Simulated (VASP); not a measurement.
# TiS (P-6m2) in VASP: a series of runs

One crystal, TiS, is run at these levels: PBEsol, PBE; tasks: relaxation of cell and atoms, single point.

Everything below comes from runs of VASP 6.6.1. Logs are shortened: lines on timing, memory, paths and dates and some standing lists are left out, and cuts for length are marked.

## (1) The crystal as given

The structure is hexagonal, space group P-6m2 (No. 187). The conventional cell has a = 3.267 Å, b = 3.267 Å, c = 3.217 Å, α = 90.00°, β = 90.00°, γ = 120.00°. Ti (site symmetry -6m2) has 6 S at 2.48 Å as nearest neighbours. S (site symmetry -6m2) has 6 Ti at 2.48 Å as nearest neighbours.

The cell comes from a database or a generator and needn't be the stable form of this composition.

## (2) Relaxation of cell and atoms, PBEsol, target pressure 30 GPa, at which the enthalpy is minimised

The input, INCAR:

```
SYSTEM = TiS
PREC = Accurate
ENCUT = 600
EDIFF = 1E-6
ISMEAR = -1
SIGMA = 0.05
LREAL = .FALSE.
LASPH = .TRUE.
NELM = 80
ALGO = Normal
ISIF = 3
LWAVE = .FALSE.
LCHARG = .FALSE.
GGA = PS
IBRION = 2
NSW = 60
EDIFFG = -0.005
PSTRESS = 300
```

The input, KPOINTS:

```
Automatic mesh
0
G
  9 9 8
  0 0 0
```

The input, POSCAR:

```
TiS
1.0
    3.2671707815      0.0000000000      0.0000000000
   -1.6335853908      2.8294528953      0.0000000000
    0.0000000000      0.0000000000      3.2170621100
Ti S
1 1
Direct
    0.6666666667      0.3333333333      0.0000000000
    0.0000000000      0.0000000000      0.5000000000
```

Potentials or basis: VASP PAW PBE potentials, release 64 (Ti_sv, S).

Command:

```
cat potpaw_PBE.64/Ti_sv/POTCAR potpaw_PBE.64/S/POTCAR > POTCAR
mpirun -np 1 vasp_std > vasp.out
```

OUTCAR:

```text
SYSTEM = TiS
   PREC = Accurate
   ENCUT = 600
   EDIFF = 1E-6
   ISMEAR = -1
   LREAL = .FALSE.
   LASPH = .TRUE.
   NELM = 80
   ISIF = 3
   GGA = PS
   IBRION = 2
   NSW = 60
   EDIFFG = -0.005
   PSTRESS = 300

 ion  position               nearest neighbor table
   1  0.667  0.333  0.000-   2 2.48   2 2.48   2 2.48   2 2.48   2 2.48   2 2.48
   2  0.000  0.000  0.500-   1 2.48   1 2.48   1 2.48   1 2.48   1 2.48   1 2.48

  LATTYP: Found a hexagonal cell.
 ALAT       =     3.2671707815
 C/A-ratio  =     0.9846629776

  Lattice vectors:

 A1 = (   3.2671707815,   0.0000000000,   0.0000000000)
 A2 = (  -1.6335853908,   2.8294528953,   0.0000000000)
 A3 = (   0.0000000000,   0.0000000000,   3.2170621100)

Analysis of symmetry for initial positions (statically):
=====================================================================
 Subroutine PRICEL returns:
 Original cell was already a primitive cell.

 Routine SETGRP: Setting up the symmetry group for a
 hexagonal supercell.

 Subroutine GETGRP returns: Found 12 space group operations
 (whereof 12 operations were pure point group operations)
 out of a pool of 24 trial point group operations.

The static configuration has the point symmetry D_3h.

Analysis of symmetry for dynamics (positions and initial velocities):
=====================================================================
 Subroutine PRICEL returns:
 Original cell was already a primitive cell.

 Routine SETGRP: Setting up the symmetry group for a
 hexagonal supercell.

 Subroutine GETGRP returns: Found 12 space group operations
 (whereof 12 operations were pure point group operations)
 out of a pool of 24 trial point group operations.

The dynamic configuration has the point symmetry D_3h.

 Subroutine INISYM returns: Found 12 space group operations
 (whereof 12 operations are pure point group operations),
 and found     1 'primitive' translations

----------------------------------------------------------------------------------------

                                     Primitive cell

  volume of cell :      29.7395

  direct lattice vectors                    reciprocal lattice vectors
     3.267170781  0.000000000  0.000000000     0.306075215  0.176712608  0.000000000
    -1.633585391  2.829452895  0.000000000     0.000000000  0.353425216  0.000000000
     0.000000000  0.000000000  3.217062110     0.000000000  0.000000000  0.310842615

  length of vectors
     3.267170781  3.267170782  3.217062110     0.353425216  0.353425216  0.310842615

  position of ions in fractional coordinates (direct lattice)
     0.666666667  0.333333333  0.000000000
     0.000000000  0.000000000  0.500000000

  ion indices of the primitive-cell ions
   primitive index   ion index
                 1           1
                 2           2

----------------------------------------------------------------------------------------

 KPOINTS: Automatic mesh

Automatic generation of k-mesh.
 Grid dimensions read from file:
 generate k-points for:    9    9    8

 Generating k-lattice:

  Cartesian coordinates                     Fractional coordinates (reciprocal lattice)
     0.034008357  0.019634734  0.000000000     0.111111111 -0.000000000  0.000000000
     0.000000000  0.039269468  0.000000000     0.000000000  0.111111111  0.000000000
     0.000000000  0.000000000  0.038855327     0.000000000  0.000000000  0.125000000

  Length of vectors
     0.039269468  0.039269468  0.038855327

  Shift w.r.t. Gamma in fractional coordinates (k-lattice)
     0.000000000  0.000000000  0.000000000

 Subroutine IBZKPT returns following result:
 ===========================================

 Found     60 irreducible k-points:

 Following reciprocal coordinates:
            Coordinates               Weight
  0.000000  0.000000  0.000000      1.000000
  0.111111  0.000000  0.000000      6.000000
  0.222222  0.000000  0.000000      6.000000
  0.333333  0.000000  0.000000      6.000000
  0.444444  0.000000  0.000000      6.000000
  0.111111  0.111111  0.000000      6.000000
[... 16 lines left out ...]
  0.333333  0.222222  0.125000     24.000000
  0.333333  0.333333  0.125000      4.000000
 [... further k-points ...]
   k-points           NKPTS =     60   k-points in BZ     NKDIM =     60   number of bands    NBANDS=     13
   number of dos      NEDOS =    301   number of ions     NIONS =      2
   total plane-waves  NPLWV =  21952
   dimension x,y,z NGX =    28 NGY =   28 NGZ =   28
   dimension x,y,z NGXF=    56 NGYF=   56 NGZF=   56
   ions per type =               1   1
   NGX,Y,Z   is equivalent  to a cutoff of  14.25, 14.25, 14.47 a.u.
   NGXF,Y,Z  is equivalent  to a cutoff of  28.49, 28.49, 28.94 a.u.
 SYSTEM =  TiS
   PREC   = accura    normal or accurate (medium, high low for compatibility)
   ISTART =      0    job   : 0-new  1-cont  2-samecut
   ICHARG =      2    charge: 1-file 2-atom 10-const
   ISPIN  =      1    spin polarized calculation?
   LNONCOLLINEAR =      F non collinear calculations
   LSORBIT =      F    spin-orbit coupling
   LASPH  =      T    aspherical Exc in radial PAW
   ENCUT  =  600.0 eV  44.10 Ry    6.64 a.u.   6.53  6.53  6.43*2*pi/ulx,y,z
   NELM   =     80;   NELMIN=  2; NELMDL= -5     # of ELM steps
   EDIFF  = 0.1E-05   stopping-criterion for ELM
   LREAL  =      F    real-space projection
   EDIFFG = -.5E-02   stopping-criterion for IOM
   NSW    =     60    number of steps for IOM
   IBRION =      2    ionic relax: 0-MD 1-quasi-New 2-CG
   NFREE  =      1    steps in history (QN), initial steepest desc. (CG)
   ISIF   =      3    stress and relaxation
   ISYM   =      2    0-nonsym 1-usesym 2-fastsym
   POTIM  = 0.5000    time-step for ionic-motion
   TEBEG  =    0.0;   TEEND  =   0.0 temperature during run
   PSTRESS=  300.0 pullay stress
   NELECT =      18.0000    total number of electrons
   NUPDOWN=      -1.0000    fix difference up-down
   EMIN   =  10.00;   EMAX   =-10.00  energy-range for DOS
   EFERMI =   0.00;   METHOD = LEGACY
   ISMEAR =    -1;   SIGMA  =   0.05  broadening in eV -4-tet -1-fermi 0-gaus
   EFERMI_NEDOS =   21; number of points for ismear=-14 and -15
   IALGO  =     38    algorithm
   IMIX   =      4    mixing-type and parameters
     AMIX     =   0.40;   BMIX     =  1.00
     AMIX_MAG =   1.60;   BMIX_MAG =  1.00
  volume/ion in A,a.u.               =      14.87       100.35
  Fermi-wavevector in a.u.,A,eV,Ry     =   1.384802  2.616897 26.091582  1.917677
  Thomas-Fermi vector in A             =   2.509272
   LORBIT       =      0    0 simple, 1 ext, 2 COOP (PROOUT), +10 PAW based schemes
   GGA     = PS    functional components
   LHFCALC =     F    Hartree Fock is set to
   AEXX    =    0.0000 exact exchange contribution
   IVDW    =     0    specifies the selected vdW correction
   LEPSILON=     F    determine dielectric tensor
   LRPA    =     F    only Hartree local field effects (RPA)
 conjugate gradient relaxation of ions
 non-spin polarized calculation
  energy-cutoff  :      600.00
  volume of cell :       29.74
 maximum number of plane-waves:      1021
 NGX is ok and might be reduce to    28
   NGX = 13   NGY = 13   NGZ = 13

--------------------------------------- Ionic step        1  -------------------------------------------

 number of electron      18.0000001 magnetization

 Free energy of the ion-electron system (eV)
  ---------------------------------------------------
  ext. energy  EPLUGINS =         0.00000000
  ---------------------------------------------------
  free energy    TOTEN  =       -15.96628692 eV

  energy without entropy =      -15.96346479  energy(sigma->0) =      -15.96487585

 E-fermi :   9.7286     XC(G=0): -11.8799

 val. band max:        9.6760852280   @ k =   0.0000   0.0000   0.5000
 cond. band min:       9.7646441914   @ k =   0.3333   0.3333   0.0000
 fundamental gap:      0.0885589634
 Fermi energy:         9.7286016752

 k-point     1 :       0.0000    0.0000    0.0000
  band No.  band energies     occupation
      1     -47.2742      2.00000
      2     -23.6991      2.00000
      3     -23.5196      2.00000
      4     -23.5196      2.00000
      5      -5.9895      2.00000
      6       6.5940      2.00000
      7       6.5940      2.00000
      8       7.0187      2.00000
      9       7.5814      2.00000
     10      11.0236      0.00000
     11      11.0236      0.00000
     12      12.3647      0.00000
     13      12.3647      0.00000
[... 353 lines left out ...]
 k-point    24 :       0.3333    0.3333    0.1250
  band No.  band energies     occupation
      1     -47.2472      2.00000
      2     -23.6904      2.00000
      3     -23.6742      2.00000
      4     -23.6455      2.00000
      5      -3.9743      2.00000
      6       3.4158      2.00000
      7       3.7581      2.00000
      8       5.5775      2.00000
      9       9.5391      1.95585
     10      10.8310      0.00000
     11      10.9724      0.00000
     12      11.3359      0.00000
     13      13.7555      0.00000

 [... further k-points ...]

------------------------ aborting loop because EDIFF is reached ----------------------------------------

  FORCE on cell =-STRESS in cart. coord.  units (eV):
  Direction    XX          YY          ZZ          XY          YZ          ZX
  --------------------------------------------------------------------------------------
  -------------------------------------------------------------------------------------
  Total       -0.9437449     -0.9437449     -1.0864983      0.0000000     -0.0000000      0.0000000
  in kB      -50.8430308    -50.8430308    -58.5336897      0.0000000     -0.0000000      0.0000000
  external PRESSURE =    -353.4065837 kB  Pullay stress =     300.0000000 kB
[... 93 lines left out ...]
  FREE ENERGIE OF THE ION-ELECTRON SYSTEM (eV)
  ---------------------------------------------------
  free  energy   TOTEN  =       -15.7623054438 eV

  energy  without entropy=      -15.7595784775  energy(sigma->0) =      -15.76094196

  enthalpy is  TOTEN    =       -10.9952503584 eV   P V=        4.7670550854

[... ionic steps 4 to 13 ...]

--------------------------------------- Ionic step       14  -------------------------------------------

 number of electron      17.9999999 magnetization

------------------------ aborting loop because EDIFF is reached ----------------------------------------

  FORCE on cell =-STRESS in cart. coord.  units (eV):
  Direction    XX          YY          ZZ          XY          YZ          ZX
  --------------------------------------------------------------------------------------
  -------------------------------------------------------------------------------------
  Total        4.6604654      4.6604654      4.6423867     -0.0000000      0.0000000     -0.0000000
  in kB      300.9420628    300.9420628    299.7746617     -0.0000000      0.0000000     -0.0000000
  external PRESSURE =       0.5529291 kB  Pullay stress =     300.0000000 kB
[... 61 lines left out ...]
  enthalpy is  TOTEN    =       -11.0183137213 eV   P V=        4.6459264197

--------------------------------------- Ionic step       16  -------------------------------------------

 number of electron      17.9999999 magnetization

 Free energy of the ion-electron system (eV)
  ---------------------------------------------------
  ext. energy  EPLUGINS =         0.00000000
  ---------------------------------------------------
  free energy    TOTEN  =       -15.66553103 eV

  energy without entropy =      -15.66184943  energy(sigma->0) =      -15.66369023

 E-fermi :  12.1039     XC(G=0): -12.8096

 val. band max:       12.0866474533   @ k =   0.3333   0.2222   0.0000
 cond. band min:      12.1530014034   @ k =   0.3333   0.2222   0.0000
 fundamental gap:      0.0663539501
 Fermi energy:        12.1039262301

 k-point     1 :       0.0000    0.0000    0.0000
  band No.  band energies     occupation
      1     -44.4535      2.00000
      2     -20.9351      2.00000
      3     -20.6448      2.00000
      4     -20.6448      2.00000
      5      -4.6483      2.00000
      6       8.9887      2.00000
      7       8.9887      2.00000
      8       9.2503      2.00000
      9       9.2626      2.00000
     10      13.7665      0.00000
     11      13.7665      0.00000
     12      15.5747      0.00000
     13      15.5747      0.00000
[... 353 lines left out ...]
 k-point    24 :       0.3333    0.3333    0.1250
  band No.  band energies     occupation
      1     -44.3842      2.00000
      2     -20.9853      2.00000
      3     -20.9172      2.00000
      4     -20.8974      2.00000
      5      -1.7783      2.00000
      6       5.1090      2.00000
      7       5.3772      2.00000
      8       7.3894      2.00000
      9      11.7020      1.99935
     10      13.5828      0.00000
     11      13.9988      0.00000
     12      14.1150      0.00000
     13      17.5425      0.00000

 [... further k-points ...]

------------------------ aborting loop because EDIFF is reached ----------------------------------------

  FORCE on cell =-STRESS in cart. coord.  units (eV):
  Direction    XX          YY          ZZ          XY          YZ          ZX
  --------------------------------------------------------------------------------------
  -------------------------------------------------------------------------------------
  Total        4.6537066      4.6537066      4.6419520     -0.0000000     -0.0000000      0.0000000
  in kB      300.4191628    300.4191628    299.6603419     -0.0000000     -0.0000000      0.0000000
  external PRESSURE =       0.1662225 kB  Pullay stress =     300.0000000 kB
[... 17 lines left out ...]
  FREE ENERGIE OF THE ION-ELECTRON SYSTEM (eV)
  ---------------------------------------------------
  free  energy   TOTEN  =       -15.6655310280 eV

  energy  without entropy=      -15.6618494341  energy(sigma->0) =      -15.66369023

  enthalpy is  TOTEN    =       -11.0183175127 eV   P V=        4.6472135153

 reached required accuracy - stopping structural energy minimisation
```

It took 2.3 min on 1 thread of Intel Xeon Platinum 8559C (Emerald Rapids), shared host; peak memory 0.18 GiB.

What came out:

* Free energy: -15.6655 eV
* Relaxed volume: 12.41 Å³/atom
* Relaxed cell: a = 3.043 Å, b = 3.043 Å, c = 3.094 Å, α = 90.00°, β = 90.00°, γ = 120.00°
* Space group after relaxing (to 0.05 Å): P-6m2 (No. 187)
* Energy change on relaxing (the enthalpy is what falls): +150.4 meV/atom
* Ionic steps: 16
* Pressure after relaxing: 30.0 GPa
* Band gap on the k mesh: none (metal or under the smearing width)

Stress tensor (GPa, compression positive):
```
30.04  0.00  0.00
 0.00 30.04  0.00
 0.00  0.00 29.97
```

Step by step:
| step | energy change (eV) | largest force (eV/Å) | pressure (GPa) | volume (Å³) |
| --- | --- | --- | --- | --- |
| 1 | 0.0000 | 0.0000 | -5.34 | 29.74 |
| 2 | 4.6983 | 0.0000 | 207.26 | 17.74 |
| 3 | 0.2040 | 0.0000 | 24.44 | 25.46 |
| 4 | 0.2648 | 0.0000 | 28.30 | 25.09 |
| 5 | 0.2924 | 0.0000 | 29.94 | 24.94 |
| 6 | 0.2987 | 0.0000 | 30.12 | 24.83 |
| 7 | 0.3028 | 0.0000 | 30.09 | 24.81 |
| 8 | 0.3033 | 0.0000 | 30.13 | 24.81 |
| 9 | 0.2975 | 0.0000 | 29.79 | 24.84 |
| 10 | 0.3011 | 0.0000 | 29.91 | 24.82 |
| 11 | 0.3020 | 0.0000 | 29.97 | 24.81 |
| 12 | 0.3024 | 0.0000 | 30.03 | 24.81 |
| 13 | 0.3022 | 0.0000 | 30.04 | 24.81 |
| 14 | 0.3021 | 0.0000 | 30.06 | 24.81 |
| 15 | 0.3020 | 0.0000 | 30.05 | 24.81 |
| 16 | 0.3008 | 0.0000 | 30.02 | 24.82 |

Final structure:
```cif
data_structure
_symmetry_space_group_name_H-M 'P 1'
_symmetry_Int_Tables_number 1
_cell_length_a 3.0434
_cell_length_b 3.0434
_cell_length_c 3.0941
_cell_angle_alpha 90.000
_cell_angle_beta 90.000
_cell_angle_gamma 120.000
_cell_volume 24.82
loop_
_atom_site_label
_atom_site_type_symbol
_atom_site_fract_x
_atom_site_fract_y
_atom_site_fract_z
_atom_site_occupancy
Ti1 Ti 0.66667 0.33333 0.00000 1
S1 S 0.00000 0.00000 0.50000 1
```

Levels at points of the mesh, in eV from the Fermi level:
| k point | band 7 | band 8 | band 9 | band 10 | band 11 | band 12 |
| --- | --- | --- | --- | --- | --- | --- |
| (0.00, 0.00, 0.00) | -3.12 | -2.85 | -2.84 | 1.66 | 1.66 | 3.47 |
| (0.00, 0.00, 0.50) | -2.49 | -2.49 | -0.08 | -0.08 | 2.00 | 2.41 |

Caveat: the cell is relaxed towards a set pressure, so the enthalpy falls and the energy may rise; the volume moved by over 15 % at a fixed basis, so the end points are rough; the PAW data sets were made with another functional, which shifts forces and pressure a little.

[end of part 1 of 2]
